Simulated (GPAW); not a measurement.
# MnO (Fm-3m) in GPAW: settings compared, part 2 of 2

GPAW 26.7.0. The steps go on from the part before.

### 3 Equation of state, BEEF-vdW, collinear spin, ferromagnetic start

run.py

```python
from ase.eos import EquationOfState
from ase.io import Trajectory, read
from ase.units import GPa
from gpaw import GPAW, PW

atoms = read('POSCAR')
atoms.set_initial_magnetic_moments([4.0, 0.0])

traj = Trajectory('eos.traj', 'w')
volumes, energies = [], []
for x in [0.94, 0.96, 0.98, 1.0, 1.02, 1.04, 1.06]:
    a = atoms.copy()
    a.set_cell(atoms.cell * x**(1 / 3), scale_atoms=True)
    calc = GPAW(mode=PW(800),
                xc={'name': 'BEEF-vdW', 'backend': 'libvdwxc'},
                kpts={'size': (7, 7, 7), 'gamma': True},
                occupations={'name': 'fermi-dirac', 'width': 0.05},
                nbands=21,
                convergence={'density': 1e-05, 'energy': 1e-05},
                maxiter=150,
                txt=f'eos-{x:.2f}.txt')
    a.calc = calc
    energies.append(a.get_potential_energy(force_consistent=True))
    volumes.append(a.get_volume())
    calc.write(f'eos-{x:.2f}.gpw')
    traj.write(a)
    print(f'{x:.2f} {volumes[-1]:10.4f} A^3 {energies[-1]:14.6f} eV', flush=True)

v0, e0, B = EquationOfState(volumes, energies, eos='birchmurnaghan').fit()
print(f'V0 = {v0:.4f} A^3, E0 = {e0:.6f} eV, B0 = {B / GPa:.2f} GPa')
```

POSCAR

```
MnO
1.0
    0.0000000000      2.2239077028      2.2239077028
    2.2239077028      0.0000000000      2.2239077028
    2.2239077028      2.2239077028      0.0000000000
Mn O
1 1
Direct
    0.0000000000      0.0000000000      0.0000000000
    0.5000000000      0.5000000000      0.5000000000
```

Potentials or basis: GPAW PAW data sets (gpaw-data 1.2.1), pw.

On the command line:

```
OMP_NUM_THREADS=1 python run.py
```

Output:

```text
__  _  _
 | _ |_)|_||  |
 |__||  | ||/\| - 26.7.0

Input parameters:
  mode=PW(ecut=800.0),
  convergence={'density': 1e-05, 'energy': 1e-05},
  kpts=MonkhorstPack(size=(7, 7, 7), gamma=True),
  maxiter=150,
  nbands=21,
  occupations=Occupations(name='fermi-dirac', width=0.05),
  xc=XC(name='BEEF-vdW', backend='libvdwxc')

Diagonalizing LCAO Hamiltonian
Converting LCAO to pw mode

              O

       Mn

Atoms  # Å, Bohr magnetons
|   | symbol |        x |        y |        z |    initial magnetic moments |
|---|--------|----------|----------|----------|-----------------------------|
| 0 |     Mn | 0.000000 | 0.000000 | 0.000000 | ( 0.0000,  0.0000,  4.0000) |
| 1 |      O | 2.178509 | 2.178509 | 2.178509 | ( 0.0000,  0.0000,  0.0000) |

Unit cell  # Å
| periodic |        x |        y |        z |  lengths |    angles |
|----------|----------|----------|----------|----------|-----------|
|      yes | 0.000000 | 2.178509 | 2.178509 | 3.080877 | 60.000000 |
|      yes | 2.178509 | 0.000000 | 2.178509 | 3.080877 | 60.000000 |
|      yes | 2.178509 | 2.178509 | 0.000000 | 3.080877 | 60.000000 |

Number of symmetries: 48
Symmetry operations  # r_c * U_cc + t_c -> r_c
|    | kind |            matrix            |
|----|------|------------------------------|
|  0 |  σ   |  1, 0, 0,  1, 0,-1,  1,-1, 0 |
|  1 |  C2  |  1, 0, 0,  1,-1, 0,  1, 0,-1 |
|  2 |  E   |  1, 0, 0,  0, 1, 0,  0, 0, 1 |
|  3 |  σ   |  1, 0, 0,  0, 0, 1,  0, 1, 0 |
|  4 |  C4  |  1, 0,-1,  1, 0, 0,  1,-1, 0 |
|  5 |  S6  |  1, 0,-1,  1,-1, 0,  1, 0, 0 |
|  6 |  σ   |  1, 0,-1,  0, 1,-1,  0, 0,-1 |
|  7 |  C3  |  1, 0,-1,  0, 0,-1,  0, 1,-1 |
|  8 |  S6  |  1,-1, 0,  1, 0, 0,  1, 0,-1 |
|  9 |  C4  |  1,-1, 0,  1, 0,-1,  1, 0, 0 |
| 10 |  C3  |  1,-1, 0,  0,-1, 1,  0,-1, 0 |
| 11 |  σ   |  1,-1, 0,  0,-1, 0,  0,-1, 1 |
| 12 |  σ   |  0, 1, 0,  1, 0, 0,  0, 0, 1 |
| 13 |  C4  |  0, 1, 0,  0, 1,-1, -1, 1, 0 |
| 14 |  C3  |  0, 1, 0,  0, 0, 1,  1, 0, 0 |
| 15 |  S6  |  0, 1, 0, -1, 1, 0,  0, 1,-1 |
| 16 |  C2  |  0, 1,-1,  1, 0,-1,  0, 0,-1 |
| 17 |  σ   |  0, 1,-1,  0, 1, 0, -1, 1, 0 |
| 18 |  S4  |  0, 1,-1,  0, 0,-1,  1, 0,-1 |
| 19 |  C4  |  0, 1,-1, -1, 1, 0,  0, 1, 0 |
| 20 |  C3  |  0, 0, 1,  1, 0, 0,  0, 1, 0 |
| 21 |  σ   |  0, 0, 1,  0, 1, 0,  1, 0, 0 |
| 22 |  S6  |  0, 0, 1,  0,-1, 1, -1, 0, 1 |
| 23 |  C4  |  0, 0, 1, -1, 0, 1,  0,-1, 1 |
| 24 |  S4  |  0, 0,-1,  1, 0,-1,  0, 1,-1 |
| 25 |  C3  |  0, 0,-1,  0, 1,-1,  1, 0,-1 |
| 26 |  C2  |  0, 0,-1,  0,-1, 0, -1, 0, 0 |
| 27 |  S6  |  0, 0,-1, -1, 0, 0,  0,-1, 0 |
| 28 |  S4  |  0,-1, 1,  1,-1, 0,  0,-1, 0 |
| 29 |  C4  |  0,-1, 1,  0, 0, 1, -1, 0, 1 |
| 30 |  C2  |  0,-1, 1,  0,-1, 0,  1,-1, 0 |
| 31 |  σ   |  0,-1, 1, -1, 0, 1,  0, 0, 1 |
| 32 |  C3  |  0,-1, 0,  1,-1, 0,  0,-1, 1 |
| 33 |  S6  |  0,-1, 0,  0, 0,-1, -1, 0, 0 |
| 34 |  S4  |  0,-1, 0,  0,-1, 1,  1,-1, 0 |
| 35 |  C2  |  0,-1, 0, -1, 0, 0,  0, 0,-1 |
| 36 |  C2  | -1, 1, 0,  0, 1, 0,  0, 1,-1 |
| 37 |  S6  | -1, 1, 0,  0, 1,-1,  0, 1, 0 |
| 38 |  S4  | -1, 1, 0, -1, 0, 1, -1, 0, 0 |
| 39 |  C3  | -1, 1, 0, -1, 0, 0, -1, 0, 1 |
| 40 |  S6  | -1, 0, 1,  0, 0, 1,  0,-1, 1 |
| 41 |  C2  | -1, 0, 1,  0,-1, 1,  0, 0, 1 |
| 42 |  C3  | -1, 0, 1, -1, 1, 0, -1, 0, 0 |
| 43 |  S4  | -1, 0, 1, -1, 0, 0, -1, 1, 0 |
| 44 |  C2  | -1, 0, 0,  0, 0,-1,  0,-1, 0 |
| 45 |  i   | -1, 0, 0,  0,-1, 0,  0, 0,-1 |
| 46 |  σ   | -1, 0, 0, -1, 1, 0, -1, 0, 1 |
| 47 |  C2  | -1, 0, 0, -1, 0, 1, -1, 1, 0 |

BZ-sampling:
  Number of BZ points: 343
  Number of IBZ points: 20

  Monkhorst-Pack size: [7, 7, 7]
  Monkhorst-Pack shift: [0, 0, 0]

K-points  # in reciprocal-cell coordinates
|     |                                coordinates |     weight |
|-----|--------------------------------------------|------------|
|   0 | (  0.00000000,   0.00000000,   0.00000000) | 0.00291545 |
|   1 | (  0.14285714,   0.14285714,   0.00000000) | 0.01749271 |
|   2 | (  0.14285714,   0.14285714,   0.14285714) | 0.02332362 |
|   3 | (  0.28571429,   0.14285714,   0.14285714) | 0.03498542 |
|   4 | (  0.28571429,   0.28571429,   0.00000000) | 0.01749271 |
|   5 | (  0.28571429,   0.28571429,   0.14285714) | 0.06997085 |
|   6 | (  0.28571429,   0.28571429,   0.28571429) | 0.02332362 |
|   7 | (  0.42857143,  -0.28571429,  -0.28571429) | 0.03498542 |
|   8 | (  0.42857143,   0.28571429,  -0.42857143) | 0.13994169 |
|   9 | (  0.42857143,   0.28571429,  -0.28571429) | 0.06997085 |
| ... |                                            |            |
|  19 | (  0.42857143,   0.42857143,   0.42857143) | 0.02332362 |

Plane wave coefficients: 1073
Cutoff: 800.0 eV

Spin-components: 2 (collinear spins)
Bands:           21
Projectors:      11
Spin-degeneracy: 1
Datatype:        complex128

Parallelization:
  kpt:    1
  domain: 1
  band:   1

Density:
  Valence electrons: 21.0
  Components: 2
  Grid points: [21 21 21]
  Charge: 0.0  # |e|

Potential:
  Grid points: [21 21 21]

species:
  Mn:
    name:    Manganese
    Z:       25.0
    valence: 15
    core:    10
    charge:  0.0  # [|e|]
    compensation charges:
      type: gauss
      rc: 0.38  # [Å]
      lmax: 2
    cutoffs:
      filter: 2.14  # [Å]
      core: 0.86  # [Å]
    projectors
    | kind |    occ | energy [eV] | rcut [Å] |
    |------|--------|-------------|----------|
    |   3s |  2.000 |     -85.859 |    1.275 |
    |   4s |  2.000 |      -5.106 |    1.275 |
    |   3p |  6.000 |     -54.597 |    1.281 |
    |   4p |  0.000 |      -1.371 |    1.281 |
    |   3d |  5.000 |      -6.771 |    1.138 |
    |    d |        |      20.441 |    1.138 |

    Using partial waves for Mn as LCAO basis

  O:
    name:    Oxygen
    Z:       8.0
    valence: 6
    core:    2
    charge:  0.0  # [|e|]
    compensation charges:
      type: gauss
      rc: 0.21  # [Å]
      lmax: 2
    cutoffs:
      filter: 1.17  # [Å]
      core: 0.83  # [Å]
    projectors
    | kind |    occ | energy [eV] | rcut [Å] |
    |------|--------|-------------|----------|
    |   2s |  2.000 |     -23.961 |    0.688 |
    |   2p |  4.000 |      -9.029 |    0.598 |
    |    s |        |       3.251 |    0.688 |
    |    p |        |      18.182 |    0.598 |
    |    d |        |       0.000 |    0.619 |

    Using partial waves for O as LCAO basis

Reference energy: -33554.940374  # eV

eigensolver:
  PPCG
  Converge bands: occupied
  niter=2

density mixing:
  MSR1-Mixer
  Pratt-step length: 0.05
  Maximum mixing coefficient: 0.75
  Old densities: 10
  SVD Regularization: 0.005
  Good broyden scale: 1.0
  Trust region scale: 1.0
  Backstep threshold: 4.0
  History deletion threshold: 6.0
  Fourier metric: weight=20.0, sigma=0.015

occupation numbers:
  Fermi-Dirac:
    width: 0.0500  # eV

poisson solver:
  ecut: 6400.0  # eV

xc functional:
  name: vdW-BEEF with libvdwxc
  Mode: serial
  Semilocal: BEEVDW with 2 nearest neighbor stencil
  Corresponding non-local functional: vdW-DF2
  Local blocksize: 42 x 42 x 42
  PAW datasets: PBE

convergence criteria:
- Maximum integral of absolute [dens]ity change: 1e-05 electrons / valence electron
- Maximum [total energy] change in last 3 cyles: 1e-05 eV / valence electron
- Maximum integral of absolute [eigenst]ate change: 4e-08 eV^2 / valence electron
maximum number of iterations: 150

SCF iterations
|iter     | |      energy | eigst |  dens |  magmom |
|---------|-|-------------|-------|-------|---------|
|iter:   1| |  -87.840742 | +0.15 |       |  +4.0033|
|iter:   2| |  -87.516386 | -2.27 | -0.86 |  +4.0415|
|iter:   3| |  -86.758100 | -1.81 | -0.91 |  +4.3301|
|iter:   4| |  -86.792788 | -3.10 | -1.48 |  +4.4599|
|iter:   5| |  -86.807122 | -2.96 | -1.79 |  +4.5760|
|iter:   6| |  -86.808003 | -4.21 | -2.22 |  +4.6244|
|iter:   7| |  -86.808316 | -4.23 | -2.64 |  +4.6631|
|iter:   8| |  -86.808332 | -5.26 | -3.12 |  +4.6762|
|iter:   9| |  -86.808333c| -7.00 | -3.89 |  +4.6765|
|iter:  10| |  -86.808332c| -7.89c| -4.61 |  +4.6769|
|iter:  11| |  -86.808332c| -8.13c| -5.25c|  +4.6769|

Converged in 11 steps
Energy contributions relative to reference atoms: (reference = -33554.940374)

Energy contributions:
  Kinetic:          49.067955
  Coulomb:         -42.512141
  Zero:              0.268650
  External:          0.000000
  Xc:              -93.628532
  Entropy:          -0.008526
  Spinorbit:         0.000000
  ----------------------------
  Free energy:     -86.812596
  Extrapolated:    -86.808332

dipole moment: (-9.416228, -9.416228, -9.416228)  # |e|*Ang

Total magnetic moment: (0.000000, 0.000000, 4.676897)

Local magnetic moments
|        x |        y |        z |
|----------|----------|----------|
| 0.000000 | 0.000000 | 4.204482 |  # Mn   0
| 0.000000 | 0.000000 | 0.162319 |  # O    1

Fermi level: 8.889
Eigenvalues  # (at kpt = [0.000, 0.000, 0.000])
| band index |      eig [eV] | occ [0-1] |      eig [eV] | occ [0-1] |
|------------|---------------|-----------|---------------|-----------|
|          0 |       -73.342 |     1.000 |       -68.506 |     1.000 |
|        ... |               |           |               |           |
|          3 |       -41.947 |     1.000 |       -37.200 |     1.000 |
|          4 |       -12.021 |     1.000 |       -11.567 |     1.000 |
|          5 |         4.728 |     1.000 |         5.104 |     1.000 |
|          6 |         4.728 |     1.000 |         5.104 |     1.000 |
|          7 |         4.728 |     1.000 |         5.104 |     1.000 |
|          8 |         5.395 |     1.000 |         9.527 |     0.000 |
|          9 |         5.395 |     1.000 |         9.527 |     0.000 |
|         10 |         5.395 |     1.000 |         9.527 |     0.000 |
|         11 |         5.979 |     1.000 |        10.182 |     0.000 |
|         12 |         5.979 |     1.000 |        10.182 |     0.000 |
|         13 |         8.680 |     0.985 |        10.200 |     0.000 |
|         14 |        23.280 |     0.000 |        23.917 |     0.000 |
|         15 |        25.755 |     0.000 |        27.304 |     0.000 |
|         16 |        25.755 |     0.000 |        27.304 |     0.000 |
|         17 |        25.755 |     0.000 |        27.304 |     0.000 |
|         18 |        29.579 |     0.000 |        32.437 |     0.000 |
|        ... |               |           |               |           |
|         20 |        29.579 |     0.000 |        32.437 |     0.000 |

No gap
No difference between direct/indirect transitions
# Writing to eos-0.94.gpw (mode='')
```

Run time: 2.7 min. Hardware: 1 thread of AMD EPYC 7R43 (Zen 3), shared host; peak memory 0.32 GiB.

Results:

- Equilibrium volume: 11.80 Å³/atom (rough: see the caveat)
- Bulk modulus: 126 GPa (rough)

Energy against volume, from the lowest point:
| volume (Å³/atom) | energy (meV/atom) |
| --- | --- |
| 10.339 | 72.76 |
| 10.559 | 51.82 |
| 10.779 | 35.05 |
| 10.999 | 21.20 |
| 11.219 | 10.63 |
| 11.439 | 3.43 |
| 11.659 | 0.00 |

Caveat: the fit is doubtful: noisy points or a state that changes with volume; the minimum lies near or beyond the end of the volumes run; the PAW data sets were made with another functional, which shifts forces and pressure a little.
